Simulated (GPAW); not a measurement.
Runs of GPAW 26.7.0 on Ta3Ru. Symmetry: Fm-3m, No. 225, cubic system. The conventional cell has a = 6.437 Å, b = 6.437 Å, c = 6.437 Å, α = 90.00°, β = 90.00°, γ = 90.00°. Ta (site symmetry m-3m) is surrounded by 8 Ta at 2.79 Å. Around Ta (site symmetry -43m) lie 4 Ta at 2.79 Å and 4 Ru at 2.79 Å. Around Ru (site symmetry m-3m) lie 8 Ta at 2.79 Å. The cell comes from a database or a generator and needn't be the stable form of this composition.

```tsv
task	level	spin	cell	band path	band points	optimizer	fmax	max steps	gap on the mesh (eV)	pressure (GPa)	relaxed volume (Å³/atom)
band structure	PBEsol	off	as given	GXWKGLUWLK,UX	100	-	-	-	-	-4.8	-
relaxation of cell and atoms	PBEsol+D4	off	relaxed	-	-	BFGS	0.02 eV/Å	60	none	0.2	(a)
band structure	PBEsol	SOC, no magnetisation	as given	GXWKGLUWLK,UX	100	-	-	-	-	-4.8	-
relaxation of cell and atoms	PBEsol+D3(BJ)+ATM	off	relaxed	-	-	BFGS	0.02 eV/Å	60	none	0.0	15.96
relaxation of cell and atoms	PBEsol+D3(BJ)	off	relaxed	-	-	BFGS	0.02 eV/Å	60	none	0.0	15.86
relaxation of cell and atoms	PBEsol	off	relaxed	-	-	BFGS	0.02 eV/Å	60	none	0.1	16.32
relaxation of cell and atoms	PBEsol+D3	off	relaxed	-	-	BFGS	0.02 eV/Å	60	none	0.0	15.96
```

Alike in all rows: potentials or basis PAW data sets generated in the run's folder for this functional, pw; k mesh 7 × 7 × 7; cutoff (eV) 600; smearing fermi-dirac 0.05 eV.

Problem. Estimate the missing entries.

Solution. (a) 16.18.

Caveats: the real-space grid changes only in steps as the cell moves (some runs); pairwise dispersion overbinds metals, which lowers pressure and volume (some runs); spin-orbit coupling is left out, which moves the levels of the heavy elements (some runs); spin-orbit coupling was added after a scalar SCF, so levels and gaps hold it while energy, forces, pressure and moments don't (some runs); this program's spin-orbit splittings come out too wide for heavy elements (some runs).

A k mesh can miss the band edges, and rows without SOC leave out spin-orbit coupling on Ru, Ta.

A gap of «none» marks a metal or a gap under the smearing width.

Cost: 7 timed runs behind this (inputs of 4 atoms) took 2.3 to 4.3 min of wall time each (median 2.9 min), on one thread of Arm Neoverse V1 or Arm Neoverse V2. Of these: PBEsol cell relaxation, 2.3 min; PBEsol+D3 cell relaxation, 2.8 min; PBEsol+D3(BJ) cell relaxation, 2.9 min; PBEsol band structure (2 runs), 3.7 to 3.8 min each; PBEsol+D4 cell relaxation, 4.3 min. The times give a sense of scale, and aren't a controlled comparison. The hosts were shared, so the times are rough.
